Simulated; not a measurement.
A plane-wave DFT run (scalar-relativistic PAW potentials unless the input names others): input and command.

```yaml
crystal:
  lattice:
    - [0.0, 5.4019422852, -5.4019422852]
    - [5.4019422852, 5.4019422852, 0.0]
    - [5.4019422852, 0.0, -5.4019422852]
  atoms:
    - { symbol: Si, position: [-0.3225581048, 0.2741860349, 0.2741860349] }
    - { symbol: Si, position: [0.1162633928, 0.6337366072, 0.1162633928] }
    - { symbol: Si, position: [0.6337366072, 0.1162633928, 0.1162633928] }
    - { symbol: Si, position: [0.6337366072, 0.6337366072, 0.1162633928] }
    - { symbol: Si, position: [0.1162633928, 0.1162633928, 0.6337366072] }
    - { symbol: Si, position: [0.1162633928, 0.6337366072, 0.6337366072] }
    - { symbol: Si, position: [0.6337366072, 0.1162633928, 0.6337366072] }
    - { symbol: Si, position: [0.625, 0.625, 0.625] }
    - { symbol: Si, position: [0.2741860349, 0.6774418952, 0.2741860349] }
    - { symbol: Si, position: [0.2741860349, 0.2741860349, 0.2741860349] }
    - { symbol: Si, position: [0.7474626504, 0.7474626504, 0.2576120488] }
    - { symbol: Si, position: [0.2576120488, 0.7474626504, 0.7474626504] }
    - { symbol: Si, position: [0.2741860349, 0.2741860349, 0.6774418952] }
    - { symbol: Si, position: [0.7474626504, 0.7474626504, 0.7474626504] }
    - { symbol: Si, position: [0.7474626504, 0.2576120488, 0.7474626504] }
total_charge: 2
basis:
  ecutwfc: 420
  xc_grid: 2
kpoints:
  mp_grid: { grid: [3, 3, 3], shift: [0.0, 0.0, 0.0] }
hamiltonian:
  xc: lda
  hubbard: { sites: [{ species: Si, l: p, u_eff: 20.0 }] }
scf:
  occupations: { method: gaussian, width: 0.02 }
  max_iter: 75
output:
  forces: true
  eigenvalues: true
```

```bash
dft run input.yaml --threads 4 --pin off --max-ram 10240MiB --backend cpu --events-out ev --progress --plain --runs-dir out
```

Abridged log:
```
Basis set: ecut = 420 eV, 6183 PW (Γ), exchange–correlation on 108×108×108 points (8 copies of the dense FFT grid, shifted against one another)
Bands: 44, of which v1, the nominal top of the filled ones, is band 29 counted from 1 (28 counted from 0)
Symmetry: 24 space group operations
k-points: 4 of 27 (time reversal used)
SCF iter   1: F=—  HF=-8915.936070 eV  |F-HF|=—  |Δ(HF+E_count)|=         —  Δρ=5.30e-2  dr2=1.38e1  ethr=3.10e-3  ⟨swp⟩=9.2  Hψ=1132  notcnv=0  defer=3
SCF iter   2: F=—  HF=-8916.608688 eV  |F-HF|=—  |Δ(HF+E_count)|=   6.73e-1  Δρ=2.91e-2  dr2=4.55e0  ethr=3.10e-3  ⟨swp⟩=3.0  Hψ=374  notcnv=0  defer=34
SCF iter   3: F=—  HF=-8922.190989 eV  |F-HF|=—  |Δ(HF+E_count)|=    5.58e0  Δρ=1.37e-2  dr2=2.30e0  ethr=3.10e-3  ⟨swp⟩=5.5  Hψ=559  notcnv=0  defer=30
SCF iter   4: F=—  HF=-8925.259670 eV  |F-HF|=—  |Δ(HF+E_count)|=    3.07e0  Δρ=1.03e-2  dr2=8.28e-1  ethr=3.10e-3  ⟨swp⟩=4.5  Hψ=453  notcnv=0  defer=26
SCF iter   5: F=—  HF=-8928.040820 eV  |F-HF|=—  |Δ(HF+E_count)|=    2.78e0  Δρ=1.38e-2  dr2=1.97e0  ethr=1.43e-3  ⟨swp⟩=5.5  Hψ=439  notcnv=0  defer=27
SCF iter   6: F=—  HF=-8929.859453 eV  |F-HF|=—  |Δ(HF+E_count)|=    1.82e0  Δρ=1.48e-2  dr2=2.01e0  ethr=1.43e-3  ⟨swp⟩=4.5  Hψ=440  notcnv=0  defer=26
SCF iter   7: F=—  HF=-8931.346594 eV  |F-HF|=—  |Δ(HF+E_count)|=    1.49e0  Δρ=1.36e-2  dr2=1.17e0  ethr=1.43e-3  ⟨swp⟩=6.2  Hψ=431  notcnv=0  defer=26
SCF iter   8: F=—  HF=-8937.174113 eV  |F-HF|=—  |Δ(HF+E_count)|=    5.83e0  Δρ=1.23e-2  dr2=1.09e0  ethr=1.43e-3  ⟨swp⟩=6.0  Hψ=583  notcnv=0  defer=29
   ...
SCF iter  12: F=—  HF=-8941.227052 eV  |F-HF|=—  |Δ(HF+E_count)|=   5.68e-2  Δρ=1.46e-3  dr2=1.13e-2  ethr=3.77e-5  ⟨swp⟩=7.5  Hψ=457  notcnv=0  defer=38
SCF iter  13: F=—  HF=-8941.257777 eV  |F-HF|=—  |Δ(HF+E_count)|=   3.07e-2  Δρ=1.12e-3  dr2=7.45e-3  ethr=1.96e-5  ⟨swp⟩=3.8  Hψ=375  notcnv=0  defer=38
SCF iter  14: F=—  HF=-8941.288986 eV  |F-HF|=—  |Δ(HF+E_count)|=   3.12e-2  Δρ=3.19e-4  dr2=6.87e-4  ethr=1.28e-5  ⟨swp⟩=5.0  Hψ=406  notcnv=0  defer=38
SCF iter  15: F=—  HF=-8941.290685 eV  |F-HF|=—  |Δ(HF+E_count)|=   1.70e-3  Δρ=6.69e-5  dr2=4.69e-5  ethr=1.18e-6  ⟨swp⟩=3.5  Hψ=369  notcnv=0  defer=38
SCF iter  16: F=—  HF=-8941.290719 eV  |F-HF|=—  |Δ(HF+E_count)|=   3.41e-5  Δρ=1.93e-5  dr2=3.96e-6  ethr=8.08e-8  ⟨swp⟩=3.0  Hψ=391  notcnv=0  defer=38
SCF iter  17: F=—  HF=-8941.290722 eV  |F-HF|=—  |Δ(HF+E_count)|=   3.74e-6  Δρ=7.58e-6  dr2=9.17e-7  ethr=6.83e-9  ⟨swp⟩=3.0  Hψ=318  notcnv=0  defer=38
SCF iter  18: F=—  HF=-8941.290723 eV  |F-HF|=—  |Δ(HF+E_count)|=   3.10e-7  Δρ=2.77e-6  dr2=1.53e-7  ethr=1.58e-9  ⟨swp⟩=2.0  Hψ=231  notcnv=0  defer=38
SCF iter  19: F=-8941.290723 eV  HF=-8941.290723 eV  |F-HF|=2.64e-10  |Δ(HF+E_count)|=   3.58e-8  Δρ=1.05e-6  dr2=1.30e-8  ethr=1.72e-10  ⟨swp⟩=22.0  Hψ=1715  notcnv=0
SCF 1 converged in 19 iterations: F = -8941.290723 eV  dr2 = 1.30e-8
SCF converged after 19 iterations
Free energy (F): -8941.290723 eV
Harris-Foulkes:  -8941.290723 eV  (|F-HF|=2.64e-10)
Internal energy: -8941.286728 eV  (E = F + TS)
E sigma→0 (E₀):  -8941.288725 eV
Entropy (-TS):   -0.003995 eV (-0.266 meV/atom)
Fermi energy:    5.939324 eV
--- Forces (eV/Å), atoms counted from 1 ---
  atom   1  Si    -1.87047960     1.87047960    -1.87047960
  atom   2  Si     0.00000000     0.00000000     1.49882862
  atom   3  Si    -1.49882862     0.00000000     0.00000000
  atom   4  Si     0.00000000     1.49882862     0.00000000
  atom   5  Si     0.00000000    -1.49882862     0.00000000
  atom   6  Si     1.49882862     0.00000000     0.00000000
  atom   7  Si     0.00000000     0.00000000    -1.49882862
  atom   8  Si     0.00000000     0.00000000     0.00000000
  atom   9  Si     1.87047960     1.87047960     1.87047960
  atom  10  Si    -1.87047960    -1.87047960     1.87047960
  atom  11  Si    -1.61859968     1.61859968     1.61859968
  atom  12  Si     1.61859968    -1.61859968     1.61859968
  atom  13  Si     1.87047960    -1.87047960    -1.87047960
  atom  14  Si     1.61859968     1.61859968    -1.61859968
  atom  15  Si    -1.61859968    -1.61859968    -1.61859968
Occupation matrices written to <dir>
```

Question: What is wrong with this input?

Answer: The fault is an enormous or negative U (hamiltonian.hubbard: not typed → {"sites": [{"species": "Si", "l": "p", "u_eff": 20.0}]}, the first being the value of the sound run). Setting it back cures it. The run converged all the same, with an energy at zero smearing 13.1 eV/atom above the reference's (the Hamiltonian itself differs), largest force 3.240 eV/Å, no gap on the mesh, so convergence alone doesn't show that an input is right. A reference run on usual settings, whose relaxation ended at this geometry, converged, and the end of its own relaxation has largest force 0.002 eV/Å, gap on the mesh 1.28 eV.

It took 5 s on 4 threads of Arm Neoverse V1, on a shared host, peak memory 0.56 GiB.